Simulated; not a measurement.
Here is a calculation.

The input input.yaml:

```yaml
crystal:
  lattice:
    - [-1.417614195, 1.972290155, 4.22046575]
    - [1.417614195, -1.972290155, 4.22046575]
    - [1.417614195, 1.972290155, -4.22046575]
  atoms:
    - { symbol: Pd, position: [0.33342373, 0.33342373, 0.0] }
    - { symbol: Pd, position: [0.66657627, 0.66657627, 0.0] }
    - { symbol: Nb, position: [0.0, 0.0, 0.0] }
hamiltonian:
  xc: pbesol
  pseudopotentials: { kind: paw }
kpoints:
  mp_grid: { grid: [11, 11, 11] }
scf:
  occupations: { method: fermi_dirac, width: 0.05 }
output:
  forces: true
  stress: true
  eigenvalues: true
relax:
  f_tol: 0.01
  max_steps: 40
  cell: { stress_tol: 0.05 }
```

Potentials or basis: built-in PAW.

The run is started by

```sh
$ dft run input.yaml --threads 2 --pin off --max-ram 5632MiB --backend cpu --events-out ev --progress --plain --runs-dir out
```

Question: Estimate the space group after relaxing (to 0.05 Å).

Answer: Immm (No. 71).

Question: Predict the band gap on the k mesh.

Answer: None (metal or under the smearing width).

Question: What does it give for the relaxed cell?

Answer: a = 4.817 Å, b = 4.817 Å, c = 4.817 Å, α = 146.16°, β = 132.06°, γ = 59.97°.

Question: Estimate the relaxed volume.

Answer: 15.26 Å³/atom.

Final structure:
```
CELL_PARAMETERS angstrom
-1.40182 1.95672 4.17194
1.40182 -1.95672 4.17194
1.40182 1.95672 -4.17194
ATOMIC_POSITIONS crystal
Pd 0.33366 0.33366 0.00000
Pd 0.66634 0.66634 0.00000
Nb 0.00000 0.00000 0.00000
```

Caveat: the PAW data sets come from PBE, with cores solved anew for the run's functional, which leaves a small shift of forces and pressure.

Run time: the PBEsol cell relaxation behind this (3 atoms in its input) took 50 s (wall time) on 2 threads of Arm Neoverse V2, with a peak memory of 0.51 GiB. The host was shared, and the program was a development build.
